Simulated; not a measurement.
## Li2S: the effect of functional

The system is Li2S.

```
S Li
1.0
     0.00000    2.84450    2.84450
     2.84450    0.00000    2.84450
     2.84450    2.84450    0.00000
S Li
1 2
Direct
  0.00000 0.00000 0.00000
  0.75000 0.75000 0.75000
  0.25000 0.25000 0.25000
```

Alike in all runs:

| Property | Result |
| --- | --- |
| Program | unnamed code |
| Task | band structure |
| Potentials or basis | all-electron LAPW, scalar-relativistic |
| Cutoff | 152 eV (chosen from the basis error) |
| Basis error allowed | 0.002 eV/atom |
| k mesh | 8 × 8 × 8 |
| Occupations | fermi-dirac, width 0.05 eV |
| Spin | no spin polarisation |

```csv
functional,gap on the mesh (eV),pressure (GPa)
LDA,3.17,-2.6
PBEsol,3.22,-0.8
r2SCAN,?,?
```

What does the run with functional r2SCAN give?

gap on the mesh 3.88 eV; pressure 0.0 GPa.

Run times: 3 timed runs behind this (inputs of 3 atoms) needed 2.2 to 2.6 s of wall time each, on 2 threads of Intel Xeon Platinum 8375C (Ice Lake). The hosts were shared, so the times are rough. The program was a development build.
